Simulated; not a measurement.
Crystal: MnPt.

```
Pt Mn
1.0
     2.83000    0.00000    0.00000
     0.00000    2.83000    0.00000
     0.00000    0.00000    3.66000
Pt Mn
1 1
Direct
  0.50000 0.50000 0.50000
  0.00000 0.00000 0.00000
```

Base run:

* Program: an electronic-structure code
* Functional: PBE
* Potentials or basis: built-in PAW
* Cutoff: 420 eV (not typed: the program's choice for these potentials)
* k mesh: 8 × 8 × 6
* Occupations: fermi-dirac, width 0.05 eV
* Spin: collinear spin, ferromagnetic start
* Starting moments: [0.0, 3.0] μB
* Fixed moment: 3 μB

Its results: pressure -6.8 GPa; site moments Pt +0.09; Mn +2.90 μB.

Question: The run is repeated on the same cell with these changes: fixed moment from 3 μB to 2 μB; moments at the start from [0.0, 3.0] to [0.0, 2.0]. What comes out?

Answer: Pressure -14.1 GPa; site moments Pt +0.03; Mn +1.99 μB.

Caveats: the total moment is fixed, so each spin has its own Fermi level; the thresholds are loose for stress.

Time and hardware: of two timed runs behind this (PBE single point; inputs of 2 atoms), the shorter took 3 s of wall time and the longer 3.1 s, on 2 threads of Arm Neoverse V1. The hosts were shared, and the program was a development build.
